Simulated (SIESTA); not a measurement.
# FeO (Wuestite) (R-3m) in SIESTA: further runs, part 2 of 2

SIESTA 5.4.2.

## 4. Single point, LDA, collinear spin, ferromagnetic start, 9.66 Å³/atom

Input file FeO.fdf:

```
SystemName                      Wuestite
SystemLabel                     FeO
NumberOfSpecies                 2
NumberOfAtoms                   2
%block ChemicalSpeciesLabel
  1  26 Fe
  2   8 O
%endblock ChemicalSpeciesLabel

LatticeConstant                 1.0 Ang
%block LatticeVectors
     1.4982937792     0.8650403168     2.4855247686
    -1.4982937792     0.8650403168     2.4855247686
     0.0000000000    -1.7300806335     2.4855247686
%endblock LatticeVectors
AtomicCoordinatesFormat         Fractional
%block AtomicCoordinatesAndAtomicSpecies
     0.0000000000     0.0000000000     0.0000000000  1  Fe
     0.5000000000     0.5000000000     0.5000000000  2  O
%endblock AtomicCoordinatesAndAtomicSpecies

%block kgrid.MonkhorstPack
    8   0   0  0.0
    0   8   0  0.0
    0   0   8  0.0
%endblock kgrid.MonkhorstPack
XC.Functional                   LDA
XC.Authors                      PW92
PAO.BasisSize                   DZP
PAO.EnergyShift                 0.003 Ry
Mesh.Cutoff                     800 Ry
Spin                            polarized
%block DM.InitSpin
    1   3.000
    2   0.000
%endblock DM.InitSpin
OccupationFunction              FD
ElectronicTemperature           0.05 eV
MaxSCFIterations                200
SCF.MustConverge                false
SCF.Mixer.Method                Pulay
SCF.Mixer.Weight                0.1
SCF.Mixer.History               10
SCF.DM.Tolerance                5.0e-05
SCF.H.Tolerance                 1.0e-03 eV
WriteForces                     true
Charge.Mulliken                 end
%block PAO.Basis
  Fe 5
  n=3 0 2
    2.635 0.000
  n=4 0 2
    7.489 0.000
  n=3 1 2
    2.949 0.000
  n=4 1 1
    7.489
  n=3 2 2
    4.849 0.000
%endblock PAO.Basis
```

The run is started by

```sh
siesta FeO.fdf > FeO.out 2>&1
```

It took 66 s on 1 thread of Arm Neoverse V2, shared host; peak memory 0.25 GiB.

It converged, with:

```yaml
Free_energy: -3856.2231 eV
Pressure: -8.4 GPa
Band_gap_on_the_k_mesh: none (metal or under the smearing width)
Net_moment: 4.00 μB per cell
Site_moments: Fe +3.64; O +0.35 μB
```

Caveat: short orbitals over semicore shells can move pressures by several GPa; the basis of atomic orbitals isn't converged, which shifts pressures, moduli and gaps; a cell with one magnetic atom can't hold antiferromagnetic order, which such compounds often take; semilocal functionals often make such compounds metallic where correlation or magnetic order opens a gap, which also shifts bond lengths.

## 5. Single point, LDA, collinear spin, ferromagnetic start, 9.87 Å³/atom

FeO.fdf, as its differences from that of step 4:

```diff
@@ -11,5 +11,5 @@
 %block LatticeVectors
-     1.4982937792     0.8650403168     2.4855247686
-    -1.4982937792     0.8650403168     2.4855247686
-     0.0000000000    -1.7300806335     2.4855247686
+     1.5086271663     0.8710063006     2.5026668604
+    -1.5086271663     0.8710063006     2.5026668604
+     0.0000000000    -1.7420126011     2.5026668604
 %endblock LatticeVectors
```

The run is started by

```sh
siesta < FeO.fdf > FeO.out 2>&1
```

Run time: 63 s. Hardware: 1 thread of Arm Neoverse V2, shared host; peak memory 0.25 GiB.

The run converged. Its results:

* Free energy: -3856.1972 eV
* Pressure: -12.2 GPa
* Band gap on the k mesh: none (metal or under the smearing width)
* Net moment: 4.00 μB per cell
* Site moments: Fe +3.65; O +0.35 μB

Caveat: short orbitals over semicore shells can move pressures by several GPa; the basis of atomic orbitals isn't converged, which shifts pressures, moduli and gaps; a cell with one magnetic atom can't hold antiferromagnetic order, which such compounds often take; semilocal functionals often make such compounds metallic where correlation or magnetic order opens a gap, which also shifts bond lengths.

## 6. Single point, LDA, collinear spin, ferromagnetic start, 10.07 Å³/atom

FeO.fdf, as its differences from that of step 5:

```diff
@@ -11,5 +11,5 @@
 %block LatticeVectors
-     1.5086271663     0.8710063006     2.5026668604
-    -1.5086271663     0.8710063006     2.5026668604
-     0.0000000000    -1.7420126011     2.5026668604
+     1.5188209023     0.8768916568     2.5195772846
+    -1.5188209023     0.8768916568     2.5195772846
+     0.0000000000    -1.7537833136     2.5195772846
 %endblock LatticeVectors
```

Potentials or basis: PseudoDojo 0.4 standard (LDA files), DZP (energy shift 0.003 Ry; two zetas on semicore shells).

The run is started by

```sh
siesta FeO.fdf > FeO.out 2>&1
```

It took 65 s on 1 thread of Arm Neoverse V2, shared host; peak memory 0.25 GiB.

It converged, with:

- Free energy: -3856.1622 eV
- Pressure: -15.6 GPa
- Band gap on the k mesh: none (metal or under the smearing width)
- Net moment: 4.00 μB per cell
- Site moments: Fe +3.66; O +0.34 μB

Caveat: short orbitals over semicore shells can move pressures by several GPa; the basis of atomic orbitals isn't converged, which shifts pressures, moduli and gaps; a cell with one magnetic atom can't hold antiferromagnetic order, which such compounds often take; semilocal functionals often make such compounds metallic where correlation or magnetic order opens a gap, which also shifts bond lengths.

## 7. Single point, LDA, collinear spin, ferromagnetic start, 10.27 Å³/atom

FeO.fdf, as its differences from that of step 6:

```diff
@@ -11,5 +11,5 @@
 %block LatticeVectors
-     1.5188209023     0.8768916568     2.5195772846
-    -1.5188209023     0.8768916568     2.5195772846
-     0.0000000000    -1.7537833136     2.5195772846
+     1.5288796120     0.8826990556     2.5362637132
+    -1.5288796120     0.8826990556     2.5362637132
+     0.0000000000    -1.7653981111     2.5362637132
 %endblock LatticeVectors
```

The run is started by

```sh
siesta FeO.fdf > FeO.out 2>&1
```

Wall time 61 s (1 thread of Arm Neoverse V2, shared host); peak memory 0.25 GiB.

It converged, with:

| Quantity | Value |
| --- | --- |
| Free energy | -3856.1193 eV |
| Pressure | -18.5 GPa |
| Band gap on the k mesh | none (metal or under the smearing width) |
| Net moment | 4.00 μB per cell |
| Site moments | Fe +3.67; O +0.34 μB |

Caveat: short orbitals over semicore shells can move pressures by several GPa; the basis of atomic orbitals isn't converged, which shifts pressures, moduli and gaps; a cell with one magnetic atom can't hold antiferromagnetic order, which such compounds often take; semilocal functionals often make such compounds metallic where correlation or magnetic order opens a gap, which also shifts bond lengths.

## 8. Single point, LDA, collinear spin, ferromagnetic start, 10.47 Å³/atom

FeO.fdf, as its differences from that of step 7:

```diff
@@ -11,5 +11,5 @@
 %block LatticeVectors
-     1.5288796120     0.8826990556     2.5362637132
-    -1.5288796120     0.8826990556     2.5362637132
-     0.0000000000    -1.7653981111     2.5362637132
+     1.5388076799     0.8884310282     2.5527334195
+    -1.5388076799     0.8884310282     2.5527334195
+     0.0000000000    -1.7768620564     2.5527334195
 %endblock LatticeVectors
```

The run is started by

```sh
siesta < FeO.fdf > FeO.out 2>&1
```

It took 59 s on 1 thread of Arm Neoverse V2, shared host; peak memory 0.25 GiB.

Results (log left out):

* Free energy: -3856.0693 eV
* Pressure: -21.2 GPa
* Band gap on the k mesh: none (metal or under the smearing width)
* Net moment: 4.00 μB per cell
* Site moments: Fe +3.67; O +0.33 μB

Caveat: short orbitals over semicore shells can move pressures by several GPa; the basis of atomic orbitals isn't converged, which shifts pressures, moduli and gaps; a cell with one magnetic atom can't hold antiferromagnetic order, which such compounds often take; semilocal functionals often make such compounds metallic where correlation or magnetic order opens a gap, which also shifts bond lengths.

## 9. Single point, LDA, collinear spin, ferromagnetic start, 10.67 Å³/atom

FeO.fdf, as its differences from that of step 8:

```diff
@@ -11,5 +11,5 @@
 %block LatticeVectors
-     1.5388076799     0.8884310282     2.5527334195
-    -1.5388076799     0.8884310282     2.5527334195
-     0.0000000000    -1.7768620564     2.5527334195
+     1.5486092669     0.8940899771     2.5689933065
+    -1.5486092669     0.8940899771     2.5689933065
+     0.0000000000    -1.7881799543     2.5689933065
 %endblock LatticeVectors
```

Potentials or basis: PseudoDojo 0.4 standard (LDA files), DZP (energy shift 0.003 Ry; two zetas on semicore shells).

The run is started by

```sh
siesta FeO.fdf > FeO.out 2>&1
```

Run time: 56 s. Hardware: 1 thread of Arm Neoverse V2, shared host; peak memory 0.24 GiB.

It converged, with:

* Free energy: -3856.0130 eV
* Pressure: -23.6 GPa
* Band gap on the k mesh: none (metal or under the smearing width)
* Net moment: 4.00 μB per cell
* Site moments: Fe +3.68; O +0.33 μB

Caveat: short orbitals over semicore shells can move pressures by several GPa; the basis of atomic orbitals isn't converged, which shifts pressures, moduli and gaps; a cell with one magnetic atom can't hold antiferromagnetic order, which such compounds often take; semilocal functionals often make such compounds metallic where correlation or magnetic order opens a gap, which also shifts bond lengths.

## 10. Equation of state, LDA, collinear spin, ferromagnetic start

This step only gathers the single runs of the series.

What came out:

| Quantity | Value |
| --- | --- |
| Equilibrium volume | 9.29 Å³/atom (rough: see the caveat) |
| Bulk modulus at fixed shape and positions | 230 GPa (rough) |

Energy against volume, from the lowest point:
```tsv
volume (Å³/atom)	energy (meV/atom)
9.463	0.00
9.664	7.96
9.866	20.93
10.067	38.42
10.268	59.85
10.470	84.84
10.671	112.99
```

Caveat: the minimum lies near or beyond the end of the volumes run; short orbitals over semicore shells can move pressures by several GPa; the cell was scaled at fixed shape and fractional positions, which overstates the stiffness of a crystal with free parameters, most of all of layers and chains; the basis of atomic orbitals isn't converged, which shifts pressures, moduli and gaps.
